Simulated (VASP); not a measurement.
**AlP: single point with LDA**

AlP:

```
Al P
1.0
     3.86348    0.00000    0.00000
    -1.93174    3.34587    0.00000
     0.00000    0.00000    6.34144
Al P
2 2
Direct
  0.33333 0.66667 0.95276
  0.66667 0.33333 0.45276
  0.33333 0.66667 0.37493
  0.66667 0.33333 0.87493
```

Measurements of this composition are mostly on another form, of space group No. 216.

The cell isn't the ideal one: all Al atoms moved -0.300 Å, as atom 1 along Cartesian [0 0 1].

```
Program             : VASP 6.6.1
Task                : single point
Functional          : LDA
Potentials or basis : VASP PAW LDA potentials, release 64 (Al, P)
Cutoff              : 520 eV
k mesh              : 9 × 9 × 4
Occupations         : gaussian, width 0.05 eV
Spin                : no spin polarisation
```

```json
{"Pressure": "0.3 GPa", "Largest force": "1.476 eV/Å", "Band gap on the k mesh": "0.88 eV, indirect (least direct gap 1.31 eV)"}
```

Forces in eV/Å, atoms in the order of the input:
```
Al   0.000  0.000  1.476
Al   0.000  0.000  1.476
P    0.000  0.000 -1.476
P    0.000  0.000 -1.476
```

Stress tensor (GPa, compression positive):
```
 3.69  0.00  0.00
 0.00  3.69  0.00
 0.00  0.00 -6.61
```

Levels at points of the mesh, in eV from the valence-band top:
| k point | band 6 | band 7 | band 8 | band 9 | band 10 | band 11 |
| --- | --- | --- | --- | --- | --- | --- |
| (0.00, 0.00, 0.00) | -1.14 | -1.14 | 0.00 | 1.31 | 2.36 | 3.34 |
| (0.00, 0.00, 0.50) | -1.57 | -1.57 | -1.57 | 2.15 | 2.15 | 3.77 |

Wall time 28 s on 1 thread of Intel(R) Xeon(R) Platinum 8488C (Sapphire Rapids), on a shared host, peak memory 0.18 GiB.

Caveat: an odd mesh through Γ misses points on the zone boundary, where band edges often lie; forces of over 1 eV/Å show positions far from the minimum, so gaps and moduli don't describe the material at rest.
